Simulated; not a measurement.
**SnIr (P6_3/mmc)**

Theory: DFT PBE, scalar-relativistic, plane waves, PAW.

Settings: cutoff 420 eV, Γ-centred mesh 12×12×8 on the computed 4-atom cell, Gaussian smearing of 0.10 eV; no spin polarisation.

The structure is relaxed at this level of theory with its symmetry kept. Whether it is the stable form of this composition wasn't checked.

Space group P6_3/mmc (No. 194). a = 4.033 Å, b = 4.033 Å, c = 5.659 Å, α = 90.00°, β = 90.00°, γ = 120.00°
```json
{"atom": "Sn", "site": "2c", "symmetry": "-6m2", "x": "0.3333", "y": "0.6667", "z": "0.2500"}
{"atom": "Ir", "site": "2a", "symmetry": "-3m.", "x": "0.0000", "y": "0.0000", "z": "0.0000"}
```

Q: Formation energy from the elements' standard states (uncorrected)?

A: -0.200 eV/atom.

Q: Density of states at the Fermi level?

A: 1.71 states/eV per cell.

Q: Löwdin character within 0.5 eV of the Fermi level?

A: Ir 5d 60 %, Sn 5p 27 %.

Q: Bulk modulus?

A: 152 GPa.

Q: Its pressure derivative?

A: 5.0.

Q: Bader charges (e)?

A: Sn (2 in the cell) 0.86, Ir (2 in the cell) -0.86.

Spin-orbit coupling is left out, which matters for the bands of heavy elements.

Time and hardware: 11 of the runs behind this needed 6.6 to 64 s of wall time each (median 43 s), on 1 to 2 threads of Intel Xeon Platinum 8488C (Sapphire Rapids), where recorded. Some hosts were shared with other jobs. The program was a development build.
